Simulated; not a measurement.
Computed with DFT PBE, scalar-relativistic, plane waves, PAW. Settings: cutoff 420 eV, Γ-centred meshes spaced at most about 0.3 Å⁻¹, and about 0.25 Å⁻¹ or finer for metals (2π included), Gaussian smearing. No spin polarisation.

Temperature and zero-point effects are left out.

Two relaxed structures of Hf3Si2:

A.

```yaml
crystal:
  lattice:
    - [4.02532, 0.00000, 0.00000]
    - [-2.01266, 3.48603, 0.00000]
    - [0.00000, 0.00000, 7.19915]
  atoms:
    - { symbol: Hf, position: [0.00000, 0.00000, 0.00000] }
    - { symbol: Hf, position: [0.33333, 0.66667, 0.64016] }
    - { symbol: Hf, position: [0.66667, 0.33333, 0.35984] }
    - { symbol: Si, position: [0.33333, 0.66667, 0.19698] }
    - { symbol: Si, position: [0.66667, 0.33333, 0.80302] }
```

B.

```yaml
crystal:
  lattice:
    - [4.57171, 0.00000, 0.00000]
    - [-2.28586, 3.95922, 0.00000]
    - [0.00000, 0.00000, 5.57433]
  atoms:
    - { symbol: Hf, position: [0.00000, 0.00000, 0.00000] }
    - { symbol: Hf, position: [0.33333, 0.66667, 0.69366] }
    - { symbol: Hf, position: [0.66667, 0.33333, 0.30634] }
    - { symbol: Si, position: [0.33333, 0.66667, 0.21170] }
    - { symbol: Si, position: [0.66667, 0.33333, 0.78830] }
```

**Question.** Which form is favoured at zero pressure, and by what margin per atom?

**Answer.** A is lower, by 38 meV/atom. A has space group P-3m1 (No. 164), 20.2 Å³/atom and no gap on its mesh; B has space group P-3m1 (No. 164), 20.2 Å³/atom and no gap. Counting Si atoms around Hf (those within 1.25 times the shortest such distance or 1.15 times the sum of covalent radii; a plus sign parts nearer from farther groups; a slash parts the counts of unlike sites), A has Hf 3+1/6 and B has Hf 5/6. In A, around Hf on a site of symmetry -3m lie 6 Si at 2.72 Å; around Hf on a site of symmetry 3m lie 3 Si at 2.60 Å, 3 Hf at 3.08 Å and 1 Si at 3.19 Å; around Si lie 6 Hf at 2.60–2.72 Å. In B, Hf on a site of symmetry -3m has 6 Si at 2.89 Å and 6 Hf at 3.14 Å; Hf on a site of symmetry 3m is surrounded by 4 Si at 2.69 Å, 1 Si at 2.89 Å, 3 Hf at 3.14 Å and 3 Hf at 3.41 Å; Si has 4 Hf at 2.69 Å and 4 Hf at 2.89 Å. Both come from invented guesses. The lowest form computed isn't among them: it has space group P4/mbm (No. 127), 18.1 Å³/atom, is reached from a Materials Project cell and lies 0.42 eV/atom below the best shown.

These runs have no spin–orbit coupling, which can matter for Hf. Cells relaxed within their symmetry can be saddle points. Some structure types and database cells were kept out of the candidates from the start, so a known form may be missing.
